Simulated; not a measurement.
## Two states of SiNi₂O₄

```
Ni Si O
1.0
     0.00000    3.99375    3.99375
     3.99375    0.00000    3.99375
     3.99375    3.99375    0.00000
Ni Si O
4 2 8
Direct
  0.62500 0.62500 0.62500
  0.12500 0.62500 0.62500
  0.62500 0.62500 0.12500
  0.62500 0.12500 0.62500
  0.00000 0.00000 0.00000
  0.25000 0.25000 0.25000
  0.36800 0.36800 0.36800
  0.35400 0.88200 0.88200
  0.36800 0.36800 0.89600
  0.88200 0.35400 0.88200
  0.89600 0.36800 0.36800
  0.88200 0.88200 0.88200
  0.36800 0.89600 0.36800
  0.88200 0.88200 0.35400
```

Level: PBE, with U_eff = 1.24 eV on Ni d (all-electron-ortho-atomic projectors); 420 eV; 4×4×4 Γ-centred mesh; fermi-dirac occupations (width 0.0238 eV); the program, fixed geometry.

State A: Ni1 up, Ni2 up, Ni3 up, Ni4 up (collinear spin). State B: Ni1 up, Ni2 up, Ni3 up, Ni4 down (collinear spin).

Which state is lower, and how do they differ?

State A is lower by 2.7 meV an atom at zero smearing.

| state | free energy (meV/atom) | largest moment in a small sphere (μB) | net moment (μB/cell) | gap on mesh (eV) | pressure (GPa) | largest force (eV/Å) |
| --- | --- | --- | --- | --- | --- | --- |
| A | 0.0 | 1.59 | 8.00 | 1.56 | 13.4 | 0.82 |
| B | 2.7 | 1.60 | 4.00 | 1.51 | 13.4 | 0.82 |

Origin: a database entry at a rescaled volume. Caveats: atoms or cell far from equilibrium; gaps of Fe, Co and Ni magnets come out low on these datasets.

Timing: of two timed runs behind this (inputs of 14 atoms), the shorter took 89 s of wall time and the longer 2.4 min, on 2 threads (processor not recorded). The program was a development build.
